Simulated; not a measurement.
# KAlH4 — K-41 NMR of the central transition

Cell: a Materials Project structure (computed, not necessarily an observed phase), its atoms then relaxed with PBE in this cell.

```cif
data_KAlH4
_symmetry_space_group_name_H-M 'Pnma'
_symmetry_Int_Tables_number 62
_cell_length_a 8.7681
_cell_length_b 5.7201
_cell_length_c 7.2713
_cell_angle_alpha 90.000
_cell_angle_beta 90.000
_cell_angle_gamma 90.000
loop_
_atom_site_label
_atom_site_type_symbol
_atom_site_symmetry_multiplicity
_atom_site_Wyckoff_symbol
_atom_site_fract_x
_atom_site_fract_y
_atom_site_fract_z
K K 4 c 0.8242 0.7500 0.8352
Al Al 4 c 0.5703 0.2500 0.8206
H9 H 8 d 0.9201 0.9799 0.1876
H17 H 4 c 0.7178 0.2500 0.9570
H21 H 4 c 0.0900 0.7500 0.4333
```

One atom of each set is listed.

Computed with an electronic-structure code: DFT, PBE, plane waves and PAW, scalar-relativistic, 420 eV cutoff, Γ-centred 3×5×4 k-points, Fermi–Dirac smearing 0.02 eV.

K-41 has I = 3/2 and Q = 73.40 mb (Pyykkö 2018); at 9.4 T its Larmor frequency is ν₀ = 10.3 MHz. Only the quadrupole interaction is simulated: positions count from each site's isotropic chemical shift, and shift anisotropy, dipolar and J coupling are left out.

Question: Simulate the second-order pattern (static powder, Gaussian broadening 0.5 kHz) of site K (10 H at 2.66–3.14 Å).

Answer: The calculation gives C_Q = -1.06 MHz and η = 0.64, so ν_Q = 0.529 MHz and the centre of gravity lies at -302 ppm (-3.10 kHz).

```json
{"offset (kHz)": "-16.38", "height": "0"}
{"offset (kHz)": "-15.73", "height": "0"}
{"offset (kHz)": "-15.08", "height": "9"}
{"offset (kHz)": "-14.43", "height": "31"}
{"offset (kHz)": "-13.78", "height": "34"}
{"offset (kHz)": "-13.13", "height": "35"}
{"offset (kHz)": "-12.48", "height": "36"}
{"offset (kHz)": "-11.83", "height": "37"}
{"offset (kHz)": "-11.18", "height": "38"}
{"offset (kHz)": "-10.52", "height": "39"}
{"offset (kHz)": "-9.87", "height": "41"}
{"offset (kHz)": "-9.22", "height": "42"}
{"offset (kHz)": "-8.57", "height": "44"}
{"offset (kHz)": "-7.92", "height": "46"}
{"offset (kHz)": "-7.27", "height": "49"}
{"offset (kHz)": "-6.62", "height": "52"}
{"offset (kHz)": "-5.97", "height": "55"}
{"offset (kHz)": "-5.32", "height": "59"}
{"offset (kHz)": "-4.67", "height": "65"}
{"offset (kHz)": "-4.02", "height": "75"}
{"offset (kHz)": "-3.37", "height": "96"}
{"offset (kHz)": "-2.72", "height": "85"}
{"offset (kHz)": "-2.07", "height": "74"}
{"offset (kHz)": "-1.41", "height": "71"}
{"offset (kHz)": "-0.76", "height": "69"}
{"offset (kHz)": "-0.11", "height": "70"}
{"offset (kHz)": "0.54", "height": "70"}
{"offset (kHz)": "1.19", "height": "63"}
{"offset (kHz)": "1.84", "height": "71"}
{"offset (kHz)": "2.49", "height": "100"}
{"offset (kHz)": "3.14", "height": "74"}
{"offset (kHz)": "3.79", "height": "42"}
{"offset (kHz)": "4.44", "height": "38"}
{"offset (kHz)": "5.09", "height": "35"}
{"offset (kHz)": "5.74", "height": "33"}
{"offset (kHz)": "6.39", "height": "31"}
{"offset (kHz)": "7.05", "height": "28"}
{"offset (kHz)": "7.70", "height": "8"}
{"offset (kHz)": "8.35", "height": "0"}
{"offset (kHz)": "9.00", "height": "0"}
```

Timing: a run of the calculation behind this (24 atoms in its input) took 10 s of wall time on 4 threads of Intel Xeon Platinum 8488C (Sapphire Rapids), with a peak memory of 1 GiB. Command: `dft run input.yaml --threads 4 --pin off --max-ram 10240MiB --backend cpu --events-out ev --progress --plain --runs-dir out`. The host was shared, so the time is rough. The program was a development build.
